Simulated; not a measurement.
# ZnS with Ag replacing Zn, one structure, two calculations

Cell: a supercell of ZnS (wurtzite type, P6_3mc) built from a structure deposited in the COD, with the ions relaxed around the defect (PBE).

```
CELL_PARAMETERS angstrom
7.62200 0.00000 0.00000
-5.71650 9.90127 0.00000
0.00000 0.00000 12.46800
ATOMIC_POSITIONS crystal
Ag 0.16792 0.22634 0.00697
Zn 0.16640 0.22205 0.50329
Zn 0.16622 0.55376 0.00139
Zn 0.16518 0.55574 0.50259
Zn 0.17207 0.89287 0.00104
Zn 0.16645 0.88793 0.50268
Zn 0.66305 0.21730 0.00011
Zn 0.66735 0.22280 0.50320
Zn 0.66851 0.55790 0.00091
Zn 0.66932 0.55653 0.50276
Zn 0.66319 0.88855 0.00021
Zn 0.66495 0.88721 0.50291
Zn 0.33406 0.11180 0.25450
Zn 0.33480 0.11064 0.75283
Zn 0.33357 0.44414 0.25487
Zn 0.33475 0.44610 0.75188
Zn 0.33280 0.77731 0.25050
Zn 0.33230 0.77719 0.75412
Zn 0.83325 0.11116 0.25425
Zn 0.83048 0.10988 0.75304
Zn 0.83225 0.44310 0.25006
Zn 0.83337 0.44415 0.75463
Zn 0.83387 0.77815 0.25040
Zn 0.83390 0.77779 0.75416
S 0.16670 0.22234 0.20416
S 0.16630 0.22216 0.69028
S 0.16684 0.55474 0.18957
S 0.16492 0.55583 0.68887
S 0.16783 0.88979 0.18944
S 0.16593 0.88773 0.68892
S 0.66570 0.22076 0.18918
S 0.66808 0.22378 0.68877
S 0.66634 0.55558 0.18929
S 0.66962 0.55632 0.68916
S 0.66630 0.88897 0.18897
S 0.66481 0.88663 0.68924
S 0.33414 0.11027 0.44237
S 0.33882 0.10719 0.93568
S 0.33507 0.44621 0.44280
S 0.34581 0.45910 0.93494
S 0.33265 0.77720 0.43842
S 0.32825 0.77507 0.94024
S 0.83089 0.10965 0.44229
S 0.81845 0.10427 0.93589
S 0.83305 0.44421 0.43805
S 0.83178 0.44286 0.94118
S 0.83383 0.77805 0.43842
S 0.83787 0.78090 0.94057
```

Atom numbers follow the list; atoms alike are taken as one site, whose name carries the number of the first.

First run. All values are calculated (DFT, PBE, plane waves and PAW, scalar-relativistic, 420 eV cutoff, Γ-centred 3×2×2 k-points, Fermi–Dirac smearing 0.01 eV, cell charge -1), not measured.

```csv
site,atom,V_zz (10²¹ V/m²),η
Ag,1,-0.74,0.98
Zn8,8,-0.53,0.49
Zn11,11,-1.86,0.78
Zn13,13,-1.74,0.28
Zn15,15,-1.79,0.34
Zn19,19,-1.75,0.27
Zn21,21,0.58,0.72
S32,32,0.57,0.57
S37,37,-0.88,0.19
S38,38,-4.70,0.34
S40,40,-4.77,0.14
S41,41,-0.19,0.58
S44,44,-4.76,0.25
S45,45,0.17,0.55
```

Second run. The same atoms and settings, except that the functional is r2SCAN and the cutoff is 500 eV.

Question: Given the first result, estimate the second.

Answer: 

```json
{"site": "Ag", "atom": "1", "V_zz": "-0.88", "η": "0.97", "change of V_zz": "-0.14"}
{"site": "Zn8", "atom": "8", "V_zz": "-0.53", "η": "0.50", "change of V_zz": "0.00"}
{"site": "Zn11", "atom": "11", "V_zz": "-1.93", "η": "0.75", "change of V_zz": "-0.07"}
{"site": "Zn13", "atom": "13", "V_zz": "-1.80", "η": "0.26", "change of V_zz": "-0.06"}
{"site": "Zn15", "atom": "15", "V_zz": "-1.86", "η": "0.31", "change of V_zz": "-0.07"}
{"site": "Zn19", "atom": "19", "V_zz": "-1.81", "η": "0.25", "change of V_zz": "-0.06"}
{"site": "Zn21", "atom": "21", "V_zz": "0.62", "η": "0.70", "change of V_zz": "+0.04"}
{"site": "S32", "atom": "32", "V_zz": "0.55", "η": "0.55", "change of V_zz": "-0.02"}
{"site": "S37", "atom": "37", "V_zz": "-0.88", "η": "0.19", "change of V_zz": "0.00"}
{"site": "S38", "atom": "38", "V_zz": "-4.65", "η": "0.33", "change of V_zz": "+0.05"}
{"site": "S40", "atom": "40", "V_zz": "-4.69", "η": "0.14", "change of V_zz": "+0.08"}
{"site": "S41", "atom": "41", "V_zz": "-0.18", "η": "0.51", "change of V_zz": "+0.01"}
{"site": "S44", "atom": "44", "V_zz": "-4.70", "η": "0.25", "change of V_zz": "+0.06"}
{"site": "S45", "atom": "45", "V_zz": "0.16", "η": "0.63", "change of V_zz": "-0.01"}
```

The largest change of V_zz is on Ag, from -0.74 to -0.88. In per cent, |V_zz| changes by +20 on Ag, +1 to +5 on Zn, -4 to 0 on S (all sites that start above 0.5). The table leaves out 34 of the 48 sites, with |V_zz| up to 4.36; their tensors move by 0.07 at most along any direction. The statements above cover all sites.

The defect repeats with the cell of 48 atoms, so it feels its images: sites between two images don't show the values beside a lone defect, and zeros or small values of η there can come from the images' arrangement. S and Zn carry a gradient in the pure host already, so the values there aren't the defect's effect alone. A uniform background compensates the cell's charge. Without spin–orbit coupling (the program notes it for Ag) the gradients can shift by some per cent, and by up to a factor of two, as the program warns.
For the second run: With these PAW files V_zz is typically within 2 to 3 % of all-electron values, but misses above 10 % occur on Zn.

Time and hardware: of two timed runs behind this (inputs of 48 atoms), the shorter took 5.6 min of wall time and the longer 6.4 min, on 4 threads of Arm Neoverse V1. Launch command: `dft run input.yaml --threads 4 --pin off --max-ram 8192MiB --backend cpu --events-out ev --progress --plain --runs-dir out`. The machines were shared, and the program was a development build.
